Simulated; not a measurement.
# MgRh: zone-centre modes under pressure

MgRh, Pm-3m, a = 3.085 Å. The structure is a COD entry; whether it is the stable form wasn't checked. The program: PBEsol, PAW, 420 eV, Γ-centred 14×14×14 mesh on 2 atoms, Fermi-Dirac smearing 0.15 eV; no spin polarisation. Cell and atoms are relaxed at each pressure with the symmetry kept; optical modes at Γ by linear response, in cm⁻¹, the highest.

```
P (GPa) V (Å³/atom)     ω1
      0       14.686  285.8
      8       13.885      ?
     25       12.720  357.8
```

**Question.** Get the mode's Grüneisen parameter γ = −d ln ω/d ln V from the other rows and predict the missing frequency.

**Answer.** ln(V/V0) = 0.0000, -0.0561, -0.1437; a line through ln(ω/ω0) of the 2 known rows gives ω1: γ = 1.564, predicted 312.0, computed 313.2. The miss is 0.4 %, or 4 % of the shift under pressure, so a constant γ serves at that level. In a metal these frequencies hang on the mesh and smearing.

Run times: 3 timed runs behind this (PBEsol phonon) took 23 to 40 s of wall time each, on one thread of Arm Neoverse V1 or Arm Neoverse V2. The hosts were shared, so the times are rough. The program was a development build.
